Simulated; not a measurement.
# ZrO2 (P2_1/c) in the unnamed code: band structure with PBE

Aim: the band structure of ZrO2 with PBE.

Program: the unnamed code. These are calculated values, not measurements. Logs are shortened: lines on timing, memory, paths and dates and some standing lists are left out, and cuts for length are marked.

**What was measured.**

“The Role of Oxygen Vacancies in Phase Transition and the Optical Absorption Properties within Nanocrystalline ZrO2”, 2024, pmc:11173411 quotes, for a bulk crystal of ZrO2: band gap 5.83 eV (direct).

The results are compared with them further down.

### 1 Starting point

It takes space group P2_1/c (No. 14, monoclinic). The conventional cell has a = 5.149 Å, b = 5.202 Å, c = 5.323 Å, α = 90.00°, β = 99.16°, γ = 90.00°. Zr (site symmetry 1) is surrounded by 7 O at 2.05 to 2.27 Å. O (site symmetry 1) is surrounded by 3 Zr at 2.05 to 2.16 Å. O (site symmetry 1) has 4 Zr at 2.15 to 2.27 Å as nearest neighbours.

### 2 Band structure, PBE

Input file input.yaml:

```yaml
crystal:
  lattice:
    - [5.1487, 0.0, 0.0]
    - [0.0, 5.2023, 0.0]
    - [-0.8477618041, 0.0, 5.2551587544]
  atoms:
    - { symbol: Zr, position: [0.2762, 0.4603, 0.709] }
    - { symbol: Zr, position: [0.7238, 0.9603, 0.791] }
    - { symbol: Zr, position: [0.7238, 0.5397, 0.291] }
    - { symbol: Zr, position: [0.2762, 0.0397, 0.209] }
    - { symbol: O, position: [0.0694, 0.1685, 0.8463] }
    - { symbol: O, position: [0.9306, 0.6685, 0.6537] }
    - { symbol: O, position: [0.9306, 0.8315, 0.1537] }
    - { symbol: O, position: [0.0694, 0.3315, 0.3463] }
    - { symbol: O, position: [0.449, 0.7441, 0.9792] }
    - { symbol: O, position: [0.551, 0.2441, 0.5208] }
    - { symbol: O, position: [0.551, 0.2559, 0.0208] }
    - { symbol: O, position: [0.449, 0.7559, 0.4792] }
hamiltonian:
  xc: pbe
  pseudopotentials: { kind: paw, source: jth }
kpoints:
  mp_grid: { grid: [5, 5, 5] }
  band_path:
    path:
      - [[0.0, 0.0, 0.0], [0.0, 0.0, 0.5], [-0.433986103, 0.0, 0.5714582014], [-0.5, 0.0, 0.5], [-0.5, 0.5, 0.5], [-0.566013897, 0.5, 0.4285417986], [-0.5, 0.5, 0.0], [-0.5, 0.0, 0.0], [-0.566013897, 0.0, 0.4285417986]]
      - [[-0.433986103, 0.5, 0.5714582014], [0.0, 0.5, 0.5], [0.0, 0.5, 0.0]]
      - [[0.0, 0.0, 0.5], [0.0, 0.5, 0.5]]
    npoints: 10
scf:
  occupations: { method: fermi_dirac, width: 0.05 }
  n_extra_bands: 30
output:
  forces: true
  stress: true
  eigenvalues: true
  fatbands: false
```

Potentials or basis: JTH PAW.

On the command line:

```
dft run input.yaml --threads 4 --pin off --max-ram 11264MiB --backend cpu --events-out ev --progress --plain --runs-dir out
```

Standard output:

```text
Warning: the checks of this Zr dataset prove no rule for summing its radial tables, as where they were carried onto another mesh than they were made on, and Gregory's rule is taken, under which a leading mesh point left out moves its sums only by what lay on the interval it spanned. That does not make them correct, and they differ from Quantum ESPRESSO's on this file; a re-export a fraction of a mesh step off can move them. hamiltonian.pseudopotentials.radial_quadrature: simpson_from_first_knot sums it by `pw.x`'s rule; on a PAW file no value gives `pw.x`'s numbers. What more to know: hamiltonian.pseudopotentials.radial_quadrature, in the input reference
Warning: the checks of this O dataset prove no rule for summing its radial tables, as where they were carried onto another mesh than they were made on, and Gregory's rule is taken, under which a leading mesh point left out moves its sums only by what lay on the interval it spanned. That does not make them correct, and they differ from Quantum ESPRESSO's on this file; a re-export a fraction of a mesh step off can move them. hamiltonian.pseudopotentials.radial_quadrature: simpson_from_first_knot sums it by `pw.x`'s rule; on a PAW file no value gives `pw.x`'s numbers. What more to know: hamiltonian.pseudopotentials.radial_quadrature, in the input reference
Warning: RAYON_NUM_THREADS=4 ignored (pool sized by the plan → 4); use --threads N
scf.n_extra_bands = 30 over 48 filled bands (N_el = 96.0): the run solves 78 bands
Engine: dft, x86_64-unknown-linux-gnu
Pseudopotentials: kind: paw
Pseudopotential: Zr, paw, valence charge 12, recommended cutoff 990 eV (normal), Zr.paw
Pseudopotential: O, paw, valence charge 6, recommended cutoff 1380 eV (normal), O.paw
Functional definition: PBE
  parameter kappa = 0.804
  parameter beta = 0.06672455060314922
  exchange = pbe_x(kappa = kappa, mu = beta*pi^2/3)
  correlation = pbe_c(beta = beta)
Crystal: 12 atoms, lattice volume = 140.760 Å³
Basis set: ecut = 1380 eV, 16407 PW (Γ), exchange–correlation on 128×128×144 points (8 copies of the dense FFT grid, shifted against one another)
Bands: 78, of which v1, the nominal top of the filled ones, is band 48 counted from 1 (47 counted from 0)
Symmetry: 4 space group operations
Space group: P21/c (ITA 14), of the structure as read, at distance tolerance 5.2e-5 Å
k-points: 39 of 125
Non-local potential: Zr, projectors of the file, l = 0: 2, l = 1: 2, l = 2: 2
Non-local potential: O, projectors of the file, l = 0: 2, l = 1: 2
PAW form: soft (Blöchl's): semilocal exchange-correlation on the pseudo side does not see the compensation charge
PAW one-centre angular grid: Zr, 590 points (default); XC on 64 Gauss nodes
PAW one-centre angular grid: O, 110 points (default); XC on 64 Gauss nodes
Initial density: superposition of atomic densities (chi_scale 0.1, normalization cell, long waves kept (reshape's long-wave potential 0.02 eV rms))
Initial wavefunctions: pseudopotential atomic-orbital guess
Functional: x = pbe(κ = 0.804, μ = 0.2195149727645171), c = pbe(β = 0.06672455060314922)
SCF iter   1: F=—  HF=-21281.718153 eV  |F-HF|=—  |Δ(HF+E_count)|=         —  Δρ=8.00e-2  dr2=9.80e0  ethr=3.10e-3  ⟨swp⟩=6.1  Hψ=14467  notcnv=0  defer=375
preconditioner: auto → Resta (q_TF=auto, 2.560 Å⁻¹)  ε∞=3.1  [insulator: Δε(μ)=4.634 eV  Ē_g=20.399 eV  σ=0.050 eV  W_gap=1.00  n_scr=34 (ndim 8)  ℏωp=29.4 eV  f_vac=0.000  D(μ)=0.00/eV (n_scr^D=0)  ε∞_Penn≈3.1]
SCF iter   2: F=—  HF=-21280.355296 eV  |F-HF|=—  |Δ(HF+E_count)|=    1.36e0  Δρ=4.04e-2  dr2=2.53e0  ethr=3.10e-3  ⟨swp⟩=2.9  Hψ=4936  notcnv=0  defer=936
SCF iter   3: F=—  HF=-21280.018546 eV  |F-HF|=—  |Δ(HF+E_count)|=   3.37e-1  Δρ=5.38e-3  dr2=3.85e-2  ethr=2.64e-3  ⟨swp⟩=2.0  Hψ=3274  notcnv=0  defer=936
SCF iter   4: F=—  HF=-21280.032948 eV  |F-HF|=—  |Δ(HF+E_count)|=   1.44e-2  Δρ=1.07e-3  dr2=1.66e-3  ethr=4.01e-5  ⟨swp⟩=2.0  Hψ=3589  notcnv=0  defer=936
SCF iter   5: F=—  HF=-21280.035055 eV  |F-HF|=—  |Δ(HF+E_count)|=   2.11e-3  Δρ=3.25e-4  dr2=1.06e-4  ethr=1.73e-6  ⟨swp⟩=2.0  Hψ=3755  notcnv=0  defer=936
SCF iter   6: F=—  HF=-21280.035110 eV  |F-HF|=—  |Δ(HF+E_count)|=   5.44e-5  Δρ=8.20e-5  dr2=8.06e-6  ethr=1.10e-7  ⟨swp⟩=2.0  Hψ=3978  notcnv=0  defer=936
SCF iter   7: F=—  HF=-21280.035538 eV  |F-HF|=—  |Δ(HF+E_count)|=   4.28e-4  Δρ=1.88e-5  dr2=2.58e-7  ethr=8.40e-9  ⟨swp⟩=2.1  Hψ=4218  notcnv=0  defer=936
SCF iter   8: F=-21280.035538 eV  HF=-21280.035538 eV  |F-HF|=2.02e-8  |Δ(HF+E_count)|=   2.19e-7  Δρ=6.17e-6  dr2=2.23e-8  ethr=1.04e-10  ⟨swp⟩=15.6  Hψ=22549  notcnv=0
SCF 1 converged in 8 iterations: F = -21280.035538 eV  dr2 = 2.23e-8
NSCF: frozen V_eff on 113 k-points
SCF converged after 8 iterations
Free energy (F): -21280.035538 eV
Harris-Foulkes:  -21280.035538 eV  (|F-HF|=2.02e-8)
Internal energy: -21280.035538 eV  (E = F + TS)
E sigma→0 (E₀):  -21280.035538 eV
Fermi energy:    12.263587 eV
--- Per-component energies (eV) ---
  E_band       = -373.228400
  E_kinetic    = 2991.679880
  E_local      = -6456.140137  (includes V_loc(G=0)·N_el)
  E_nonlocal   = 1829.399358
  E_hartree    = 1750.767929
  E_xc         = -1391.495908
  E_vxc        = -1685.778724  (∫ρ·V_xc dr)
  E_paw        = -12969.056261  (= ΣΔE_a)
  E_vpaw       = -553.921988  (= ΣTr[D̂ρ^β])
  E_aug_tail   = -0.000107  (compensation charges beyond the density's cutoff)
  E_ewald      = -7035.190292
  E_smearing   = -0.000000  (= −TS)
  E_closure    = -0.000000  (closes the sum)
  Σ components = -21280.035538   (vs F -21280.035538, Δ=0.00e0)
--- Forces (eV/Å), atoms counted from 1 ---
  atom   1  Zr    -0.01213298    -0.11053139     0.08128971
  atom   2  Zr     0.01213298    -0.11053139    -0.08128971
  atom   3  Zr     0.01213298     0.11053139    -0.08128971
  atom   4  Zr    -0.01213298     0.11053139     0.08128971
  atom   5  O     -0.04872526     0.01239286    -0.07306607
  atom   6  O      0.04872526     0.01239286     0.07306607
  atom   7  O      0.04872526    -0.01239286     0.07306607
  atom   8  O     -0.04872526    -0.01239286    -0.07306607
  atom   9  O     -0.02571858    -0.11208064    -0.03371216
  atom  10  O      0.02571858    -0.11208064     0.03371216
  atom  11  O      0.02571858     0.11208064     0.03371216
  atom  12  O     -0.02571858     0.11208064    -0.03371216
  max |Σ_I F_I| component: 2.78e-17 eV/Å
--- Stress (GPa, compression-positive) ---
        4.423226       0.000000      -0.352493
        0.000000       4.903901       0.000000
       -0.352493       0.000000       4.374194
  P = ⅓ Tr σ = 4.5671 GPa (45.671 kbar)
--- Band table (eV; the first three rows and the last of 39) ---
  k-point 0: bands = ["-37.1222", "-37.0602", "-37.0521", "-37.0520", "-15.7711", "-15.7112", "-15.7043", "-15.3632", "-15.2798", "-15.2223", "-15.1652", "-15.1333", "-15.0959", "-15.0624", "-15.0199", "-14.9450", "-7.1949", "-6.2173", "-6.0542", "-5.9644", "-5.3979", "-5.3210", "-5.1096", "-5.0055", "5.3997", "5.4035", "5.8573", "6.0031", "6.0068", "6.3542", "7.1977", "7.3567", "7.6287", "7.8233", "7.8763", "7.9339", "8.5329", "8.5774", "8.6272", "8.6716", "8.7816", "9.2252", "9.3184", "9.6022", "9.8240", "9.9187", "10.2022", "10.4165", "14.4504", "14.7942", "15.0723", "15.3457", "15.4291", "15.8235", "15.9212", "16.2293", "16.2789", "16.8056", "16.8886", "16.9455", "17.2288", "17.3819", "17.7419", "18.4783", "18.5027", "18.8100", "19.5513", "19.7409", "20.1719", "22.4791", "22.7538", "22.8674", "23.6864", "23.8841", "24.8269", "24.9490", "25.2113", "25.4261"]
  k-point 1: bands = ["-37.1162", "-37.0655", "-37.0527", "-37.0521", "-15.7342", "-15.6758", "-15.6467", "-15.4045", "-15.3372", "-15.1905", "-15.1627", "-15.1547", "-15.1010", "-15.0609", "-15.0288", "-15.0047", "-7.0376", "-6.1708", "-6.0377", "-5.9428", "-5.4527", "-5.3835", "-5.1957", "-5.0485", "5.4940", "5.5919", "5.9430", "6.0992", "6.2607", "6.4886", "7.0664", "7.3166", "7.4563", "7.7141", "7.8671", "8.0587", "8.2057", "8.4505", "8.5215", "8.7983", "8.8859", "9.0366", "9.2356", "9.5972", "9.7389", "9.8738", "10.0815", "10.2631", "14.4987", "14.8017", "14.8835", "15.3133", "15.6561", "15.8295", "16.1141", "16.1921", "16.4277", "16.5574", "16.9630", "17.3337", "17.3425", "17.5817", "17.7578", "18.4427", "18.4739", "18.8894", "19.3438", "19.7850", "20.0714", "21.5698", "22.9331", "23.1845", "23.9237", "23.9633", "24.6387", "25.2246", "25.4518", "25.5529"]
  k-point 2: bands = ["-37.1004", "-37.0810", "-37.0528", "-37.0524", "-15.6304", "-15.5897", "-15.5280", "-15.4755", "-15.4460", "-15.2737", "-15.1458", "-15.1344", "-15.1244", "-15.0949", "-15.0552", "-15.0485", "-6.6341", "-6.1697", "-6.0629", "-5.9990", "-5.4762", "-5.3727", "-5.3691", "-5.1926", "5.7610", "5.9909", "6.1171", "6.3211", "6.7645", "6.7855", "6.9317", "6.9793", "7.0793", "7.6761", "7.7161", "7.8342", "7.9663", "8.3076", "8.3590", "8.7960", "8.8330", "9.0477", "9.1125", "9.5299", "9.7025", "9.7623", "9.8999", "10.0194", "14.6073", "14.7414", "14.8939", "15.0612", "15.8586", "15.8732", "16.3224", "16.3749", "16.4416", "16.4818", "17.0764", "17.2782", "17.9090", "17.9343", "18.1006", "18.3777", "18.4239", "18.8599", "19.2470", "19.7894", "19.9405", "20.3359", "23.1958", "23.5981", "23.8574", "24.3572", "24.4699", "25.0094", "25.6565", "25.9122"]
  k-point 38: bands = ["-37.0901", "-37.0799", "-37.0599", "-37.0565", "-15.7073", "-15.6729", "-15.6023", "-15.5358", "-15.3357", "-15.2355", "-15.1628", "-15.1257", "-15.0762", "-15.0576", "-15.0258", "-15.0030", "-6.5491", "-6.3187", "-6.0720", "-6.0217", "-5.4765", "-5.4394", "-5.1937", "-5.1737", "5.9422", "6.0930", "6.3071", "6.3303", "6.4671", "6.7018", "6.8587", "6.8988", "7.3051", "7.6528", "7.7969", "8.0980", "8.1522", "8.2229", "8.5707", "8.8060", "8.8747", "9.1342", "9.2147", "9.2346", "9.4904", "9.5511", "9.6637", "9.7828", "14.5750", "14.7024", "14.9690", "15.2014", "15.6614", "15.7138", "15.8489", "15.9804", "16.2187", "16.4247", "16.9937", "17.2602", "17.5691", "17.6473", "18.3069", "18.7723", "18.9854", "19.2039", "19.5611", "19.7635", "20.6206", "21.2647", "21.6308", "22.0383", "23.3416", "23.5950", "24.2625", "24.6462", "26.3346", "26.5320"]
```

Wall time 2.4 min (4 threads of AMD EPYC 7R43 (Zen 3), shared host); peak memory 3.6 GiB.

Results:

```yaml
Free_energy: -21280.0355 eV
Pressure: 4.6 GPa
Largest_force: 0.138 eV/Å
Band_gap_on_the_k_mesh: 3.69 eV, indirect (least direct gap 3.74 eV)
Band_gap_along_the_path: 3.67 eV, indirect (least direct gap 3.72 eV)
```

Forces in eV/Å, atoms in the order of the input:
```
Zr  -0.012 -0.111  0.081
Zr   0.012 -0.111 -0.081
Zr   0.012  0.111 -0.081
Zr  -0.012  0.111  0.081
O   -0.049  0.012 -0.073
O    0.049  0.012  0.073
O    0.049 -0.012  0.073
O   -0.049 -0.012 -0.073
O   -0.026 -0.112 -0.034
O    0.026 -0.112  0.034
O    0.026  0.112  0.034
O   -0.026  0.112 -0.034
```

Levels at the corners of the path, in eV from the valence-band top:
```csv
point,band 44,band 45,band 46,band 47,band 48,band 49,band 50,band 51,band 52,band 53
Γ,-0.81,-0.59,-0.50,-0.21,0.00,4.03,4.38,4.66,4.93,5.01
Y,-1.03,-0.75,-0.75,-0.46,-0.46,4.26,4.26,4.54,4.54,5.46
H,-1.08,-0.99,-0.72,-0.62,-0.33,3.79,3.96,4.84,4.90,5.03
C,-1.22,-0.93,-0.93,-0.47,-0.47,3.86,3.86,4.90,4.90,5.12
E,-1.20,-1.00,-1.00,-0.69,-0.69,4.10,4.10,4.63,4.63,5.04
M1,-1.25,-0.99,-0.99,-0.67,-0.67,4.11,4.11,4.65,4.65,5.02
A,-1.35,-0.93,-0.93,-0.56,-0.56,4.30,4.30,4.62,4.62,5.40
X,-0.87,-0.71,-0.55,-0.41,-0.07,3.67,4.54,4.58,4.76,5.18
H1,-1.08,-0.99,-0.72,-0.62,-0.33,3.79,3.96,4.84,4.90,5.03
M,-1.25,-0.99,-0.99,-0.67,-0.67,4.11,4.11,4.65,4.65,5.02
D,-0.89,-0.88,-0.88,-0.64,-0.64,4.37,4.37,4.52,4.52,5.19
Z,-1.03,-0.82,-0.82,-0.42,-0.42,4.52,4.52,4.90,4.90,5.26
Y,-1.03,-0.75,-0.75,-0.46,-0.46,4.26,4.26,4.54,4.54,5.46
D,-0.89,-0.88,-0.88,-0.64,-0.64,4.37,4.37,4.52,4.52,5.19
```

### 3 Against experiment

Step 2. Measured gap of ZrO2: 5.83 eV (direct; quoted in “The Role of Oxygen Vacancies in Phase Transition and the Optical Absorption Properties within Nanocrystalline ZrO2”, 2024, pmc:11173411). This calculation gives 3.67 eV (-2.16 eV). Spin-orbit coupling on Zr is left out. The value is that of PBE, without temperature or zero-point motion. Semilocal functionals fall short of measured gaps as a rule.
